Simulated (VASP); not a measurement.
Input of a VASP 6.6.1 run:

The input INCAR:

```
SYSTEM = ZrSnTe
ALGO = Normal
EDIFF = 1E-7
EDIFFG = -0.02
ENCUT = 600
GGA = CA
IBRION = 2
ISIF = 3
ISMEAR = -1
LASPH = .True.
LCHARG = .False.
LDAU = .True.
LDAUJ = 0 0 0
LDAUL = -1 -1 2
LDAUPRINT = 1
LDAUTYPE = 2
LDAUU = 0 0 6
LMAXMIX = 4
LREAL = .False.
LWAVE = .False.
NELM = 80
NSW = 60
PREC = Accurate
SIGMA = 0.05
```

KPOINTS

```
k-points
0
Gamma
  5 5 3
  0 0 0
```

The input POSCAR:

```
ZrSnTe
1.0
    4.0970792600      0.0000000000      0.0000000000
    0.0000000000      4.0970792600      0.0000000000
    0.0000000000      0.0000000000      8.7858365800
Te Sn Zr
2 2 2
Direct
    0.0000000000      0.5000000000      0.3805865400
    0.5000000000      0.0000000000      0.6194134600
    0.5000000000      0.5000000000      0.0000000000
    0.0000000000      0.0000000000      0.0000000000
    0.0000000000      0.5000000000      0.7364346300
    0.5000000000      0.0000000000      0.2635653700
```

Potentials or basis: VASP PAW LDA potentials, release 64 (Te, Sn_d, Zr_sv).

Run with:

```sh
$ cat potpaw_LDA.64/Te/POTCAR potpaw_LDA.64/Sn_d/POTCAR potpaw_LDA.64/Zr_sv/POTCAR > POTCAR
$ mpirun -np 1 vasp_std > vasp.out
```

Q: Predict the relaxed cell.

A: a = 4.085 Å, b = 4.085 Å, c = 8.781 Å, α = 90.00°, β = 90.00°, γ = 90.00°.

Q: What does it give for the band gap on the k mesh?

A: None (metal or under the smearing width).

Q: Predict the relaxed volume.

A: 24.42 Å³/atom.

Q: Predict the space group after relaxing (to 0.05 Å).

A: P4/nmm (No. 129).

Eigenvalues of the final occupation matrices:
```tsv
site	spin	trace	eigenvalues
site 5 d	1	0.67	0.10 0.11 0.11 0.17 0.17
site 5 d	2	0.67	0.10 0.11 0.11 0.17 0.17
site 6 d	1	0.67	0.10 0.11 0.11 0.17 0.17
site 6 d	2	0.67	0.10 0.11 0.11 0.17 0.17
```

Caveat: U without spin polarisation on a metal has little footing; the U is typed as a test and isn't derived for this compound. Spin-orbit coupling is left out, which matters for the levels of Te.

Run time: the LDA+U cell relaxation behind this (6 atoms in its input) took 4.1 min (wall time) on one MPI rank of Intel Xeon Platinum 8488C (Sapphire Rapids). The host was shared with other jobs.
